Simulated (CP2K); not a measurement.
HgS under changes of volume

One of the cells (25.047 Å³/atom); the others are scaled copies at fixed shape and fractional positions:

```
Hg S
1.0
     4.13778    0.00000    0.00000
     2.06889    3.58342    0.00000
     2.06889    1.19447    3.37848
Hg S
1 1
Direct
  0.00000 0.00000 0.00000
  0.75000 0.75000 0.75000
```

Measurements of this composition are mostly on another form, of space group No. 152.

| Item | Value |
| --- | --- |
| Program | CP2K 2026.2 |
| Functional | LDA |
| Potentials or basis | GTH_POTENTIALS Hg GTH-PADE-q12, S GTH-PADE-q6; TZVP-MOLOPT-PBE-GTH basis |
| Density cutoff | 6123 eV |
| k mesh | 8 × 8 × 8 |
| Occupations | fermi-dirac, width 0.1 eV |
| Spin | no spin polarisation |

| volume (Å³/atom) | energy over the lowest point (meV/atom) | pressure (GPa) |
| --- | --- | --- |
| 23.544 | ? | ? |
| 24.045 | 3.86 | 2.0 |
| 24.546 | 0.00 | 0.5 |
| 25.047 | 0.60 | -0.8 |
| 25.548 | 5.13 | -2.0 |
| 26.049 | 13.18 | -3.1 |
| 26.550 | 24.34 | -4.0 |

Q: What does the run at 23.544 Å³/atom give?

A: Energy over the lowest point 12.73 meV/atom; pressure 3.7 GPa.

Worked out: A Birch-Murnaghan fit of order 3 (a polynomial in V^(-2/3)) to the other rows has its minimum at 24.72 Å³/atom with B0 = V·E''(V) = 67 GPa and B' = 4.9. It gives 12.72 meV/atom at 23.544 Å³/atom, against the run's 12.73, and -dE/dV = 3.7 GPa, against 3.7.

Energies are extrapolated to zero smearing.

Caveats: the basis of atomic orbitals isn't converged, which shifts pressures, moduli and gaps.

Cost: 7 timed runs behind this (LDA single point; inputs of 2 atoms) needed 20 to 29 s of wall time each (median 22 s), on one thread of Arm Neoverse V1. Launch command: `OMP_NUM_THREADS=1 cp2k.psmp -i hgs_eos.inp -o hgs_eos.out`. The hosts were shared, so the times are rough.
